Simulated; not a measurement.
HgS: strain and displacement

```xyz
2
Lattice="0.0000 2.9290 2.9290 2.9290 0.0000 2.9290 2.9290 2.9290 0.0000" Properties=species:S:1:pos:R:3 pbc="T T T"
Hg    0.0000    0.0000    0.0000
S     4.3935    4.3935    4.3935
```

Atoms are numbered in the order listed.

The cell is COD entry 1011368, as deposited and not checked against the literature; nothing was relaxed.

Spin–orbit coupling is left out, though it moves levels of the heavy atoms by tenths of an eV or more.

These are results of an electronic-structure code, DFT, PBEsol, all-electron PAW with datasets made for the crystal, scalar-relativistic, not measurements.

The runs use a Γ-centred 8×8×8 k mesh, Fermi–Dirac smearing of 0.02 eV, cutoff 260 eV (chosen by the program for this cell), no spin polarisation.

The unchanged cell is at 0.59 GPa.

In a metal, stresses and small energies carry noise from the k mesh.

x, y and z are the Cartesian axes of the cell as listed; fractional coordinates follow a strain, and an engineering shear is twice the off-diagonal strain component.

(1) One change gave: energy change +5 meV/atom; stress change (xx, yy, zz, yz, xz, xy) 0.12, 0.12, 0.12, -0.97, -0.97, -0.97 GPa, compression positive; change of the force on Hg1 (-0.091, -0.091, -0.091) eV/Å. Which change was it?
A. equal xy, yz and zx engineering shear strains of -2 %
B. equal xy, yz and zx engineering shear strains of +2 %
C. equal xy, yz and zx engineering shear strains of +1 %
D. equal xy, yz and zx engineering shear strains of -1 %

## Answers

(1) B. For equal xy, yz and zx engineering shear strains of -2 %: energy change +5 meV/atom; stress change (xx, yy, zz, yz, xz, xy) 0.12, 0.12, 0.12, 1.06, 1.06, 1.06 GPa, compression positive; change of the force on S2 (-0.116, -0.116, -0.116) eV/Å. For equal xy, yz and zx engineering shear strains of -1 %: energy change +1 meV/atom; stress change (xx, yy, zz, yz, xz, xy) 0.03, 0.03, 0.03, 0.51, 0.51, 0.51 GPa, compression positive; change of the force on S2 (-0.054, -0.054, -0.054) eV/Å. For equal xy, yz and zx engineering shear strains of +1 %: energy change +1 meV/atom; stress change (xx, yy, zz, yz, xz, xy) 0.03, 0.03, 0.03, -0.49, -0.49, -0.49 GPa, compression positive; change of the force on Hg1 (-0.048, -0.048, -0.048) eV/Å.

Timing: 5 timed runs behind this (inputs of 2 atoms) took 9.6 to 15 s of wall time each (median 9.7 s), on one thread of Arm Neoverse V2 or Intel Xeon Platinum 8488C (Sapphire Rapids). Launch command: `dft run input.yaml --threads 1 --pin off --max-ram 3072MiB --backend cpu --events-out ev --progress --plain --runs-dir out`. The hosts were shared with other jobs. The program was a development build.
